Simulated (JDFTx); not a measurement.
Runs of JDFTx 1.7.0 (patched build) on Th. The structure is cubic, space group Im-3m (No. 229). The conventional cell has a = 4.110 Å, b = 4.110 Å, c = 4.110 Å, α = 90.00°, β = 90.00°, γ = 90.00°. Th (site symmetry m-3m) is surrounded by 8 Th at 3.56 Å. This isn't the form of Th at room conditions, which is fcc.

```tsv
level	gap on the mesh (eV)	pressure (GPa)
AM05	none	-6.1
PBEsol	none	-6.3
BLYP	none	0.2
LDA	none	(a)
RPBE	none	(b)
revPBE	none	-2.4
```

Alike in all rows: task single point; potentials or basis unnamed-code-NC-SR-PBE with smoothed tails; no spin polarisation; cell as given; k mesh 9 × 9 × 9; cutoff (eV) 952; smearing fermi-dirac 0.05 eV.

Question: Estimate the missing entries.

Answer: (a) -7.6; (b) -2.0.

Caveats: the potentials were made for another functional, which shifts forces and pressure; spin-orbit coupling is left out, which moves the levels of the heavy elements; the empty levels aren't tightly converged (some runs).

A k mesh can miss the band edges, and the runs leave out spin-orbit coupling on Th.

A gap of «none» marks a metal or a gap under the smearing width.

Runs at the PBE level aren't shown here.

Wall time of the runs: PBEsol single point, 3.6 min; LDA single point, 3.8 min; revPBE single point, 3.8 min; AM05 single point, 3.8 min; RPBE single point, 4 min; BLYP single point, 4.4 min. They ran on one thread of Arm Neoverse N1. The times give a sense of scale, and aren't a controlled comparison. The hosts were shared with other jobs.
